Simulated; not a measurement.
Input and command of a calculation (plane waves; scalar-relativistic PAW potentials unless the input names others):

```yaml
crystal:
  lattice:
    - [3.8673804516, 0.0, 0.0]
    - [0.0, 3.8673804516, 0.0]
    - [0.0, 0.0, 3.8673804516]
  atoms:
    - { symbol: Sr, position: [0.5, 0.5, 0.5] }
    - { symbol: Ti, position: [0.0, 0.0, 0.0] }
    - { symbol: O, position: [0.5, 0.0, 0.0] }
    - { symbol: O, position: [0.0, 0.5, 0.0] }
    - { symbol: O, position: [0.0, 0.0, 0.5] }
basis:
  ecutwfc: 500
kpoints:
  mp_grid: { grid: [8, 8, 8] }
hamiltonian:
  xc: r2scan
scf:
  occupations: { method: gaussian, width: 0.02 }
  mixing: { algorithm: anderson, beta: 0.005, ndim: 1 }
  max_iter: 60
output:
  forces: true
  eigenvalues: true
  stress: true
```

```bash
dft run input.yaml --threads 2 --pin off --max-ram 5120MiB --backend cpu --events-out ev --progress --plain --runs-dir out
```

Abridged log:
```
Pseudopotentials: kind: paw
Pseudopotential: Sr, paw, valence charge 10, recommended cutoff 500 eV (meta_gga)
Pseudopotential: Ti, paw, valence charge 12, recommended cutoff 500 eV (meta_gga)
Pseudopotential: O, paw, valence charge 6, recommended cutoff 500 eV (meta_gga)
Functional definition: r2SCAN
Crystal: 5 atoms, lattice volume = 57.843 Å³
Basis set: ecut = 500 eV, 1419 PW (Γ), exchange–correlation on 120×120×120 points (64 copies of the dense FFT grid, shifted against one another)
Bands: 25, of which v1, the nominal top of the filled ones, is band 20 counted from 1 (19 counted from 0)
Symmetry: 48 space group operations
Space group: Pm-3m (ITA 221), of the structure as read, at distance tolerance 3.9e-5 Å
k-points: 35 of 512
Initial density: superposition of atomic densities (neutral atoms: chi_scale 0, normalization atom), corrected by the library's trained network
Initial wavefunctions: pseudopotential atomic-orbital guess
Functional: x = r2scan, c = r2scan; τ floored in thin density (d = 2e-4 eV/Å³)
SCF iter   1: F=—  HF=-7774.572574 eV  |F-HF|=—  |Δ(HF+E_count)|=         —  Δρ=2.01e-2  dr2=2.76e-1  dr2_τ=2.68e-1  ethr=1.77e-3  ⟨swp⟩=7.5  Hψ=4739  notcnv=0
SCF iter   2: F=—  HF=-7774.757229 eV  |F-HF|=—  |Δ(HF+E_count)|=   1.85e-1  Δρ=2.14e-2  dr2=3.14e-1  dr2_τ=3.22e-3  ethr=6.89e-4  ⟨swp⟩=2.0  Hψ=1295  notcnv=0  defer=35
SCF iter   3: F=—  HF=-7774.755118 eV  |F-HF|=—  |Δ(HF+E_count)|=   2.11e-3  Δρ=2.11e-2  dr2=3.05e-1  dr2_τ=3.12e-3  ethr=6.89e-4  ⟨swp⟩=1.0  Hψ=840  notcnv=0  defer=35
SCF iter   4: F=—  HF=-7774.753539 eV  |F-HF|=—  |Δ(HF+E_count)|=   1.58e-3  Δρ=2.09e-2  dr2=2.98e-1  dr2_τ=3.05e-3  ethr=6.89e-4  ⟨swp⟩=1.0  Hψ=840  notcnv=0  defer=35
SCF iter   5: F=—  HF=-7774.751980 eV  |F-HF|=—  |Δ(HF+E_count)|=   1.56e-3  Δρ=2.06e-2  dr2=2.91e-1  dr2_τ=2.97e-3  ethr=6.89e-4  ⟨swp⟩=1.0  Hψ=840  notcnv=0  defer=35
SCF iter   6: F=—  HF=-7774.750467 eV  |F-HF|=—  |Δ(HF+E_count)|=   1.51e-3  Δρ=2.04e-2  dr2=2.84e-1  dr2_τ=2.90e-3  ethr=6.89e-4  ⟨swp⟩=1.0  Hψ=840  notcnv=0  defer=35
SCF iter   7: F=—  HF=-7774.748987 eV  |F-HF|=—  |Δ(HF+E_count)|=   1.48e-3  Δρ=2.01e-2  dr2=2.78e-1  dr2_τ=2.83e-3  ethr=6.89e-4  ⟨swp⟩=1.0  Hψ=840  notcnv=0  defer=35
SCF iter   8: F=—  HF=-7774.747545 eV  |F-HF|=—  |Δ(HF+E_count)|=   1.44e-3  Δρ=1.99e-2  dr2=2.71e-1  dr2_τ=2.76e-3  ethr=6.89e-4  ⟨swp⟩=1.0  Hψ=840  notcnv=0  defer=35
   ...
SCF iter  32: F=-7774.589678 eV  HF=-7774.721746 eV  |F-HF|=1.32e-1  |Δ(HF+E_count)|=   8.04e-4  Δρ=1.49e-2  dr2=1.55e-1  dr2_τ=1.59e-3  ethr=2.50e-6  ⟨swp⟩=6.1  Hψ=3343  notcnv=0
Mixer restart at iter 32: flushing history
iteration 32: the SCF's residuals had fallen too slowly under its mixing. It goes on by minimising its free energy, and can end on another state than longer mixing would; under `scf.algorithm: density_mixing` no SCF does so, but by `scf.convergence.dm_fallback`
SCF iter  33: F=—  HF=-7774.696098 eV  |F-HF|=—  |Δ(HF+E_count)|=   2.56e-2  Δρ=5.96e-3  dr2=1.80e-2  dr2_τ=2.02e-3  ethr=2.50e-6  ⟨swp⟩=5.0  Hψ=8114  notcnv=0
SCF iter  34: F=—  HF=-7774.690516 eV  |F-HF|=—  |Δ(HF+E_count)|=   5.58e-3  Δρ=1.64e-3  dr2=1.89e-3  dr2_τ=1.14e-4  ethr=2.50e-6  ⟨swp⟩=5.6  Hψ=5147  notcnv=0
SCF iter  35: F=—  HF=-7774.689961 eV  |F-HF|=—  |Δ(HF+E_count)|=   5.55e-4  Δρ=4.89e-4  dr2=1.09e-4  dr2_τ=1.13e-5  ethr=2.50e-6  ⟨swp⟩=4.9  Hψ=4449  notcnv=0
SCF iter  36: F=—  HF=-7774.689932 eV  |F-HF|=—  |Δ(HF+E_count)|=   2.91e-5  Δρ=9.77e-5  dr2=6.69e-6  dr2_τ=3.89e-7  ethr=2.73e-7  ⟨swp⟩=3.6  Hψ=3235  notcnv=0
SCF iter  37: F=—  HF=-7774.689930 eV  |F-HF|=—  |Δ(HF+E_count)|=   1.90e-6  Δρ=3.17e-5  dr2=4.64e-7  dr2_τ=4.85e-8  ethr=1.67e-8  ⟨swp⟩=2.6  Hψ=2727  notcnv=0
SCF iter  38: F=-7774.689930 eV  HF=-7774.689930 eV  |F-HF|=2.91e-8  |Δ(HF+E_count)|=   1.19e-7  Δρ=6.90e-6  dr2=3.22e-8  dr2_τ=1.96e-9  ethr=2.50e-10  ⟨swp⟩=4.3  Hψ=3908  notcnv=0
SCF iter  39: F=-7774.689930 eV  HF=-7774.689930 eV  |F-HF|=2.91e-8  |Δ(HF+E_count)|=  1.82e-12  Δρ=6.90e-6  dr2=3.22e-8  dr2_τ=1.96e-9  ethr=8.06e-11  ⟨swp⟩=3.3  Hψ=3479  notcnv=0
SCF 1 converged in 39 iterations: F = -7774.689930 eV  dr2 = 3.22e-8
SCF converged after 39 iterations
Free energy (F): -7774.689930 eV
Harris-Foulkes:  -7774.689930 eV  (|F-HF|=2.91e-8)
Internal energy: -7774.689930 eV  (E = F + TS)
E sigma→0 (E₀):  -7774.689930 eV
Fermi energy:    11.239904 eV
--- Forces (eV/Å), atoms counted from 1 ---
  atom   1  Sr     0.00000000     0.00000000     0.00000000
  atom   2  Ti     0.00000000     0.00000000     0.00000000
  atom   3  O      0.00000000     0.00000000     0.00000000
  atom   4  O      0.00000000     0.00000000     0.00000000
  atom   5  O      0.00000000     0.00000000     0.00000000
--- Stress (GPa, compression-positive) ---
        6.178984       0.000000       0.000000
        0.000000       6.178984       0.000000
        0.000000       0.000000       6.178984
  P = ⅓ Tr σ = 6.1790 GPa (61.790 kbar)
```

One setting here is unusual or wrong in general: mixing far too weak (scf.mixing: not typed → {"algorithm": "anderson", "beta": 0.005, "ndim": 1}). For this cell it did little harm to the result: the run converged in 39 SCF iterations (reference: 7) with an energy at zero smearing within 0.01 meV/atom of the reference's, pressure 6.18 GPa, largest force 0.000 eV/Å, gap on the mesh 2.33 eV. A reference run from the same start on usual settings converged with pressure 6.18 GPa, largest force 0.000 eV/Å, gap on the mesh 2.33 eV.

It took 7.8 s on 2 threads of AMD EPYC 9R45 96-Core Processor (Zen 5), on a shared host, peak memory 0.59 GiB.